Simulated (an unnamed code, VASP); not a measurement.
# SiO2: VASP beside the unnamed code

INCAR

```
PREC = Accurate
ENCUT = 600
EDIFF = 1E-6
ISMEAR = 0
SIGMA = 0.02
LREAL = F
LASPH = T
NELM = 100
ALGO = Fast
ISIF = 3
LWAVE = F
LCHARG = F
GGA = PE
IBRION = 2
NSW = 100
EDIFFG = -0.01
```

The input KPOINTS:

```
Automatic mesh
0
Gamma
  6 6 4
```

Contents of POSCAR:

```
SiO2
1.0
    4.9165578074      0.0000000000      0.0000000000
   -2.4582789037      4.2578639604      0.0000000000
    0.0000000000      0.0000000000      5.4316252501
Si O
3 6
Direct
    0.0000000000      0.4687982300      0.3333333300
    0.5312017700      0.5312017700      0.0000000000
    0.4687982300      0.0000000000      0.6666666700
    0.1445383600      0.7314397900      0.5478196000
    0.5869014300      0.8554616400      0.8811529300
    0.2685602100      0.4130985700      0.2144862700
    0.4130985700      0.2685602100      0.7855137300
    0.8554616400      0.5869014300      0.1188470700
    0.7314397900      0.1445383600      0.4521804000
```

Input for the unnamed code:

```yaml
crystal:
  lattice:
    - [4.9165578074, 0.0, 0.0]
    - [-2.4582789037, 4.2578639604, 0.0]
    - [0.0, 0.0, 5.4316252501]
  atoms:
    - { symbol: Si, position: [0.0, 0.46879823, 0.33333333] }
    - { symbol: Si, position: [0.53120177, 0.53120177, 0.0] }
    - { symbol: Si, position: [0.46879823, 0.0, 0.66666667] }
    - { symbol: O, position: [0.14453836, 0.73143979, 0.5478196] }
    - { symbol: O, position: [0.58690143, 0.85546164, 0.88115293] }
    - { symbol: O, position: [0.26856021, 0.41309857, 0.21448627] }
    - { symbol: O, position: [0.41309857, 0.26856021, 0.78551373] }
    - { symbol: O, position: [0.85546164, 0.58690143, 0.11884707] }
    - { symbol: O, position: [0.73143979, 0.14453836, 0.4521804] }
basis:
  ecutwfc: 420
kpoints:
  mp_grid: { grid: [6, 6, 4] }
hamiltonian:
  xc: pbe
scf:
  occupations: { method: gaussian, width: 0.02 }
output:
  forces: true
  stress: true
  eigenvalues: true
relax:
  adjacent_minimum: "off"
  f_tol: 0.01
  max_steps: 80
  cell: { stress_tol: 0.05 }
```

The cell comes from a database or a generator and needn't be the stable form of this composition.

Alike in both runs: task relaxation of cell and atoms; functional PBE; k mesh 6 × 6 × 4; occupations gaussian, width 0.02 eV; no spin polarisation.

```csv
,VASP,unnamed code
version,VASP 6.6.1,unnamed code
potentials or method,"VASP PAW PBE potentials, release 64 (Si, O)","scalar-relativistic, plane waves, PAW"
plane-wave cutoff (eV),600,420
valence electrons in the cell,48,48
```

```tsv
	VASP	unnamed code	unnamed code less VASP
gap on the k mesh at the Fermi level, each at its own relaxed structure (eV)	5.68	5.68	+0.001
relaxed volume (Å³/atom)	13.38	13.36	-0.019
relaxed cell length with the largest relative difference (Å)	5.023	5.020	-0.0036
energy change over the relaxation (meV/atom)	-7	-8	-0.5
```

A k mesh can miss the band edges. As with any semilocal functional, this PBE gap is likely too small.
